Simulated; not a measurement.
Crystal: TlI.

```
Tl I
1.0
     4.19800    0.00000    0.00000
     0.00000    4.19800    0.00000
     0.00000    0.00000    4.19800
Tl I
1 1
Direct
  0.00000 0.00000 0.00000
  0.50000 0.50000 0.50000
```

Base run:

```yaml
Program: an electronic-structure code
Functional: HSE06
Potentials_or_basis: all-electron PAW datasets made for the crystal
Cutoff: 290 eV (chosen from the basis error)
k_mesh: 4 × 4 × 4
Occupations: fermi-dirac, width 0.05 eV
Spin: no spin polarisation
```

Its results: band gap on the k mesh 2.25 eV, indirect (least direct gap 2.59 eV); pressure 1.1 GPa.

Problem. The run is repeated on the same cell with these changes: functional from HSE06 to PBE0. What comes out?

Solution. Band gap on the k mesh 2.88 eV, indirect (least direct gap 3.21 eV); pressure 1.1 GPa.

Caveats: spin-orbit coupling is left out, which as a rule narrows the gap of such compounds by several tenths of an eV.

A k mesh can miss the band edges.

Wall times with 2 atoms in the input: HSE06 single point, 2.2 min; PBE0 single point, 3.3 min. They ran on one thread of AMD EPYC 7R43 (Zen 3). Each time covers all that its run computed. The hosts were shared, and the program was a development build.
